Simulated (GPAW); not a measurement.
Crystal: TiClO.

```
Ti Cl O
1.0
     3.38000    0.00000    0.00000
     0.00000    3.79000    0.00000
     0.00000    0.00000    8.03000
Ti Cl O
2 2 2
Direct
  0.50000 0.00000 0.87800
  0.00000 0.50000 0.12200
  0.00000 0.00000 0.68000
  0.50000 0.50000 0.32000
  0.00000 0.00000 0.06500
  0.50000 0.50000 0.93500
```

Base run:

| Item | Value |
| --- | --- |
| Program | GPAW 26.7.0 |
| Functional | r2SCAN |
| Potentials or basis | GPAW PAW data sets (gpaw-data 1.2.1) |
| Cutoff | 650 eV |
| Basis | pw |
| k mesh | 6 × 6 × 3 |
| Occupations | fermi-dirac, width 0.05 eV |
| Spin | no spin polarisation |

Its results: band gap on the k mesh none (metal or under the smearing width); pressure -0.4 GPa; largest force 1.605 eV/Å.

Problem. The run is repeated on the same cell with these changes: functional from r2SCAN to LDA; potentials or basis from GPAW PAW data sets (gpaw-data 1.2.1) to the program's PAW data sets (release 1.2.1) made for this functional; cutoff from 650 eV to 600 eV. What comes out?

Solution. Band gap on the k mesh none (metal or under the smearing width); pressure -7.0 GPa; largest force 1.888 eV/Å.

Caveats: the cutoff is short for stress and forces, so pressures can be off by a GPa or more; the cell's inner coordinates are idealised or old, which leaves forces on the atoms; semilocal functionals often make such compounds metallic where correlation or magnetic order opens a gap, which also shifts bond lengths; the PAW data sets were made with another functional, which shifts forces and pressure a little (some runs).

Wall times with 6 atoms in the input: LDA single point, 97 s on one thread of Arm Neoverse V2; r2SCAN single point, 2.5 min on one thread of AMD EPYC 9R45 (Zen 5). The times give a sense of scale, and aren't a controlled comparison. The hosts were shared with other jobs, which can slow a run.
